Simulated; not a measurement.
**HfRu (Pm-3m), a sublattice moved along a line**

Level of theory: DFT r2SCAN, scalar-relativistic, plane waves, PAW. The runs took a 500 eV cutoff, a Γ-centred 14×14×14 mesh and Gaussian smearing (0.15 eV). Spin–orbit coupling is left out, which can shift energies with elements as heavy as these. No spin polarisation. Energies are free energies at this smearing, counted from the undisturbed cell; pressure is positive in compression.

The undisturbed cell (as given, not relaxed at this level; it stands at 1.1 GPa, and it needn't be the usual structure):

```yaml
crystal:
  lattice:
    - [3.22500, 0.00000, 0.00000]
    - [0.00000, 3.22500, 0.00000]
    - [0.00000, 0.00000, 3.22500]
  atoms:
    - { symbol: Hf, position: [0.00000, 0.00000, 0.00000] }
    - { symbol: Ru, position: [0.50000, 0.50000, 0.50000] }
```

Every Hf atom is moved by x along the Cartesian unit vector (0.577, 0.577, 0.577); the cell and all other atoms stay fixed. The cell is metallic on the mesh throughout.

| x (Å) | ΔE (meV/cell) | force along x on the moved atoms (eV/Å) | pressure (GPa) |
| --- | --- | --- | --- |
| -0.5000 | 997.3 | 4.85 | 17.9 |
| -0.2500 | 220.9 | 1.80 | 5.2 |
| 0.0000 | 0.0 | 0.00 | 1.1 |
| 0.0625 | 13.5 | -0.43 | 1.3 |
| 0.1250 | 54.4 | ? | ? |
| 0.1875 | 123.2 | -1.33 | 3.4 |
| 0.3125 | ? | ? | 7.6 |
| 0.3750 | 513.6 | -2.99 | 10.4 |
| 0.4375 | 726.5 | -3.84 | 13.8 |

By symmetry 0.5000 repeats -0.5000, -0.3750 repeats 0.3750, 0.2500 repeats -0.2500, -0.1250 repeats 0.1250 in energy, with the opposite slope along the path.

**Question.** Give the withheld values.

**Answer.** force along x on the moved atoms (eV/Å) at x (Å) = 0.1250: -0.88; pressure (GPa) at x (Å) = 0.1250: 2.1; ΔE (meV/cell) at x (Å) = 0.3125: 348.8; force along x on the moved atoms (eV/Å) at x (Å) = 0.3125: -2.31.

Run times: 9 of the runs behind this (r2SCAN single point; inputs of 2 atoms) took 5.3 to 31 s of wall time each (median 20 s), on one thread of Intel Xeon 6975P-C (Granite Rapids). Launch command: `dft run input.yaml --threads 1 --pin off --max-ram 2560MiB --backend cpu --events-out ev --progress --plain --runs-dir out`. The hosts were shared with other jobs. The program was a development build.
